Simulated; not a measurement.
Strain response of B$_{2}$Ru

All numbers below come from DFT PBEsol, scalar-relativistic, plane waves, PAW. (420 eV cutoff, 12×8×10 k-mesh, Gaussian smearing of 0.10 eV, no spin polarisation)

Reference structure (relaxed):

```yaml
crystal:
  lattice:
    - [2.85227, 0.00000, 0.00000]
    - [0.00000, 4.62303, 0.00000]
    - [0.00000, 0.00000, 4.02304]
  atoms:
    - { symbol: B, position: [0.00000, 0.80369, 0.36260] }
    - { symbol: B, position: [0.00000, 0.19631, 0.36260] }
    - { symbol: B, position: [0.50000, 0.30369, 0.63740] }
    - { symbol: B, position: [0.50000, 0.69631, 0.63740] }
    - { symbol: Ru, position: [0.00000, 0.00000, 0.84875] }
    - { symbol: Ru, position: [0.50000, 0.50000, 0.15125] }
```

Deformation: uniaxial strain along a, with the lengths of b and c and the atoms relaxed and the angles held, all within the symmetry that the strain leaves. Energies are extrapolated to zero smearing.

Task: Give the structure at -1.5 %.

Result:
```yaml
crystal:
  lattice:
    - [2.80949, 0.00000, 0.00000]
    - [0.00000, 4.64651, 0.00000]
    - [0.00000, 0.00000, 4.02935]
  atoms:
    - { symbol: B, position: [0.00000, 0.80552, 0.36202] }
    - { symbol: B, position: [0.00000, 0.19448, 0.36202] }
    - { symbol: B, position: [0.50000, 0.30552, 0.63798] }
    - { symbol: B, position: [0.50000, 0.69448, 0.63798] }
    - { symbol: Ru, position: [0.00000, 0.00000, 0.84845] }
    - { symbol: Ru, position: [0.50000, 0.50000, 0.15155] }
```
Space group Pmmn (59), 2.5 meV/atom over the relaxed crystal.

Wall time of the runs with 6 atoms in the input, where recorded: PBEsol single point, 8.7 s on one thread of Intel Xeon Platinum 8488C (Sapphire Rapids); PBEsol cell relaxation (6 runs), 81 s to 2.1 min each on one thread of Arm Neoverse V2. Launch command: `dft run input.yaml --threads 1 --pin off --max-ram 2560MiB --backend cpu --events-out ev --progress --plain --runs-dir out`. This isn't a like-for-like benchmark. The hosts were shared, and the program was a development build.
